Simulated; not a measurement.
Relaxation of NbRu

The calculation used an electronic-structure code, DFT PBEsol, scalar-relativistic, plane waves, PAW. Run with 420 eV cutoff, 14×14×12 k-mesh, Gaussian smearing of 0.10 eV, no spin polarisation.

What was changed: relaxed at 15 GPa.

Other phases may be more stable at this pressure.

Command:

```bash
dft run input.yaml --threads 1 --pin off --max-ram 2560MiB --backend cpu --events-out ev --progress --plain --runs-dir out
```

Input:

```yaml
crystal:
  lattice:
    - [2.9718720712, 0.0, 0.0]
    - [0.0, 2.9718720712, 0.0]
    - [0.0, 0.0, 3.3231245955]
  atoms:
    - { symbol: Nb, position: [0.0, 0.0, 0.0] }
    - { symbol: Ru, position: [0.5, 0.5, 0.5] }
basis:
  ecutwfc: 420
kpoints:
  mp_grid: { grid: [14, 14, 12] }
hamiltonian:
  xc: pbesol
scf:
  occupations: { method: gaussian, width: 0.1 }
output:
  forces: true
  stress: true
  eigenvalues: true
relax:
  adjacent_minimum: "off"
  f_tol: 0.008
  max_steps: 50
  cell: { stress_tol: 0.08, p_target: 15.0 }
```

F is the free energy. Steps run on the plane waves of an earlier cell, but the last one, and at times one on the way, on a freshly chosen basis, so a repeated geometry can differ a little in energy. The relaxation lowers the enthalpy F + PV at the target pressure, so F itself can rise.

Steps:

```tsv
step	F − F(1) (eV)	largest force component (eV/Å)	V (Å³/atom)	P (GPa)
1	0.0000	0.000	14.675	15.26
2	-0.0061	0.000	14.708	14.54
3	-0.0021	0.000	14.686	15.01
4	-0.0021	0.000	14.686	15.01
```

Relaxed structure:

```cif
data_structure
_symmetry_space_group_name_H-M 'P 1'
_symmetry_Int_Tables_number 1
_cell_length_a 2.9720
_cell_length_b 2.9720
_cell_length_c 3.3254
_cell_angle_alpha 90.000
_cell_angle_beta 90.000
_cell_angle_gamma 90.000
_cell_volume 29.37
loop_
_atom_site_label
_atom_site_type_symbol
_atom_site_fract_x
_atom_site_fract_y
_atom_site_fract_z
_atom_site_occupancy
Nb1 Nb 0.00000 0.00000 0.00000 1
Ru1 Ru 0.50000 0.50000 0.50000 1
```

The structure is tetragonal, space group P4/mmm (No. 123). Conventional cell: a = 2.972 Å, b = 2.972 Å, c = 3.325 Å, α = 90.00°, β = 90.00°, γ = 90.00°. Nb (site symmetry 4/mmm) has 8 Ru at 2.68 Å and 4 Nb at 2.97 Å as nearest neighbours. Ru (site symmetry 4/mmm) has 8 Nb at 2.68 Å and 4 Ru at 2.97 Å as nearest neighbours.

The run converged. Time: 31 s on 1 thread of Arm Neoverse V1, with other jobs on the host, peak memory 0.41 GiB.